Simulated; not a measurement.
KNi2S2:

```xyz
5
Lattice="-1.8955 1.8955 6.4145 1.8955 -1.8955 6.4145 1.8955 1.8955 -6.4145" Properties=species:S:1:pos:R:3 pbc="T T T"
Ni    1.8955    0.0000    3.2073
Ni    0.0000    1.8955    3.2073
K     0.0000    0.0000    0.0000
S     0.0000    0.0000    8.2106
S     0.0000    0.0000    4.6184
```

Base run:

| Item | Value |
| --- | --- |
| Program | unnamed code |
| Functional | PBEsol |
| Potentials or basis | built-in PAW |
| Cutoff | 420 eV |
| Density cutoff | 1680 eV |
| k mesh | 10 × 10 × 10 |
| Occupations | fermi-dirac, width 0.05 eV |
| Spin | collinear spin, ferromagnetic start |
| Starting moments | [1.0, 1.0, 0.0, 0.0, 0.0] μB |

Its results: band gap on the k mesh none (metal or under the smearing width); pressure -7.4 GPa; net moment 2.43 μB per cell; site moments Ni +0.94; K +0.01; S +0.19 μB; largest force 1.563 eV/Å.

Task: After a change of settings the same cell gave: band gap on the k mesh none (metal or under the smearing width); pressure -10.6 GPa; net moment 2.17 μB per cell; site moments Ni +0.84; K +0.01; S +0.16 μB; largest force 1.853 eV/Å. Which change was it?
A. functional from PBEsol to BLYP
B. functional from PBEsol to r2SCAN; cutoff from 420 eV to 500 eV; density cutoff from 1680 eV to 2000 eV
C. functional from PBEsol to LDA

Result: C.

LDA binds more tightly than PBEsol, so the same cell stands under less pressure.

Caveats: the PAW data sets come from PBE, with cores solved anew for the run's functional, which leaves a small shift of forces and pressure; forces of over 1 eV/Å show positions far from the minimum, so gaps and moduli don't describe the material at rest.

Not every run made on this cell is shown here.

Wall-clock times with 5 atoms in the input: BLYP band structure, 29 s; PBEsol band structure, 34 s; LDA band structure, 43 s; r2SCAN band structure, 56 s. They ran on 2 threads of Intel Xeon 6975P-C (Granite Rapids) or Intel Xeon Platinum 8375C (Ice Lake). Launch command: `dft run input.yaml --threads 2 --pin off --max-ram 5632MiB --backend cpu --events-out ev --progress --plain --runs-dir out`. This isn't a like-for-like benchmark. The hosts were shared, so the times are rough. The program was a development build.
